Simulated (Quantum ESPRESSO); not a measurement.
LuBi, 2 atoms in the cell. It takes space group Fm-3m (No. 225, cubic). The conventional cell has a = 6.204 Å, b = 6.204 Å, c = 6.204 Å, α = 90.00°, β = 90.00°, γ = 90.00°. Bi (site symmetry m-3m) is surrounded by 6 Lu at 3.10 Å. Lu (site symmetry m-3m) is surrounded by 6 Bi at 3.10 Å. The cell comes from a database or a generator and needn't be the stable form of this composition.

* Program: Quantum ESPRESSO 7.5
* Task: single point
* Functional: PBEsol
* Potentials or basis: PseudoDojo 0.4.1 SR PBEsol standard
* Cutoff: 1361 eV
* Density cutoff: 5442 eV
* k mesh: 8 × 8 × 8
* Occupations: fermi-dirac, width 0.05 eV
* Spin: no spin polarisation
* Mixing beta: 0.5
* Most SCF iterations: 120
* SCF threshold: 4e-10 Ry

Potentials or basis: PseudoDojo 0.4.1 SR PBEsol standard.

Run with:

```sh
$ OMP_NUM_THREADS=1 mpirun -n 2 pw.x -nk 2 -in pw.in > pw.out
$ OMP_NUM_THREADS=1 mpirun -n 1 pp.x -in pp_density.in > pp_density.out
$ OMP_NUM_THREADS=1 mpirun -n 1 pp.x -in pp_potential.in > pp_potential.out
$ OMP_NUM_THREADS=1 mpirun -n 1 pp.x -in pp_elf.in > pp_elf.out
```

Hardware: 2 MPI ranks on Arm Neoverse V2, on a shared host.

Task: How long does it take, and how much memory?

Result: Wall time 58 s on 2 MPI ranks on Arm Neoverse V2, with other jobs on the host, peak memory 0.28 GiB a rank. Counts: scf iterations 8, k pools 2, bands 28, k points 29, g dense 54313.
